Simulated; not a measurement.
Two structures of B2Ru under several functionals

Plane-wave DFT with scalar-relativistic PAW potentials (420 eV, r2SCAN 500 eV). Each structure was relaxed within its symmetry at each level.
A. I4/mmm, 3 atoms in the computed cell, a = 2.724 Å, c = 6.811 Å; sites (symmetry × multiplicity) B 4mm × 4, Ru 4/mmm × 2
B. Fddd, 6 atoms in the computed cell, a = 3.965 Å, b = 6.637 Å, c = 7.989 Å; sites (symmetry × multiplicity) B ..2 × 16, Ru 222 × 8
(cells at PBEsol)

**Question.** Does the choice of functional change which is lower?

**Answer.**
| level | E(B) − E(A) (meV/atom) | V(A) (Å³/atom) | V(B) (Å³/atom) |
| --- | --- | --- | --- |
| PBEsol | -204 | 8.43 | 8.76 |
| PBE | -232 | 8.60 | 8.97 |
| r2SCAN | -265 | 8.52 | 8.92 |

No: at every level B is lower; the difference varies by 60 meV/atom between levels. Functionals that bind more strongly (LDA, PBEsol, a dispersion term) tend to favour the denser structure.

Cost: 6 timed runs behind this (inputs of 3 to 6 atoms) took 43 s to 2.8 min of wall time each (median 2 min), on one thread of various AMD EPYC, Arm Neoverse and Intel Xeon processors. The hosts were shared, and the program was a development build.
